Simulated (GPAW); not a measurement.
Set up this calculation in GPAW 26.7.0, as an ASE script.

```
Task                : equation of state
Functional          : PBEsol
Potentials or basis : PAW data sets generated in the run's folder for this functional
Cutoff              : 600 eV
Basis               : pw
k mesh              : 8 × 8 × 4
Occupations         : fermi-dirac, width 0.05 eV
Spin                : no spin polarisation
Maxiter             : 150
Eos scales          : [0.94, 0.96, 0.98, 1.0, 1.02, 1.04, 1.06]
```

GaAs:

```xyz
4
Lattice="3.9936 0.0000 0.0000 -1.9968 3.4586 0.0000 0.0000 0.0000 6.5861" Properties=species:S:1:pos:R:3 pbc="T T T"
As    1.9968    1.1529    5.7564
As    0.0000    2.3057    2.4633
Ga    1.9968    1.1529    3.2929
Ga    0.0000    2.3057    6.5860
```

Measurements of this composition are mostly on another form, of space group No. 216.

One way to write it, as run:

run.py

```python
from ase import Atoms
from ase.eos import EquationOfState
from ase.io import Trajectory
from ase.units import GPa
from gpaw import GPAW, PW, setup_paths

setup_paths.insert(0, '.')

atoms = Atoms(['As', 'As', 'Ga', 'Ga'],
              cell=[[3.9935904432, 0.0, 0.0],
                    [-1.9967952216, 3.4585507761, 0.0],
                    [0.0, 0.0, 6.58610919]],
              scaled_positions=[[0.6666666667, 0.3333333333, 0.8740159],
                                [0.3333333333, 0.6666666667, 0.3740159],
                                [0.6666666667, 0.3333333333, 0.4999841],
                                [0.3333333333, 0.6666666667, 0.9999841]],
              pbc=True)

traj = Trajectory('eos.traj', 'w')
volumes, energies = [], []
for x in [0.94, 0.96, 0.98, 1.0, 1.02, 1.04, 1.06]:
    a = atoms.copy()
    a.set_cell(atoms.cell * x**(1 / 3), scale_atoms=True)
    calc = GPAW(mode=PW(600),
                xc='PBEsol',
                kpts={'size': (8, 8, 4), 'gamma': True},
                occupations={'name': 'fermi-dirac', 'width': 0.05},
                nbands=18,
                convergence={'density': 1e-05, 'energy': 1e-05},
                maxiter=150,
                txt=f'eos-{x:.2f}.txt')
    a.calc = calc
    energies.append(a.get_potential_energy(force_consistent=True))
    volumes.append(a.get_volume())
    p = -a.get_stress()[:3].mean() / GPa
    calc.write(f'eos-{x:.2f}.gpw')
    traj.write(a)
    print(f'{x:.2f} {volumes[-1]:10.4f} A^3 {energies[-1]:14.6f} eV {p:9.3f} GPa', flush=True)

v0, e0, B = EquationOfState(volumes, energies, eos='birchmurnaghan').fit()
print(f'V0 = {v0:.4f} A^3, E0 = {e0:.6f} eV, B0 = {B / GPa:.2f} GPa')
```

Potentials or basis: PAW data sets generated in the run's folder for this functional, pw.

Launch:

```bash
$ gpaw-setup -f PBEsol As Ga
$ OMP_NUM_THREADS=1 python run.py
```

Results of the run:

```json
{
 "Equilibrium volume": "22.98 Å³/atom",
 "Bulk modulus at fixed shape and positions": "70 GPa",
 "Pressure derivative of the bulk modulus": "4.9"
}
```

Caveat: the cell was scaled at fixed shape and fractional positions, which overstates the stiffness of a crystal with free parameters, most of all of layers and chains.

Run time: 3.2 min on 1 thread of Arm Neoverse V2 (shared host), peak memory 0.32 GiB.
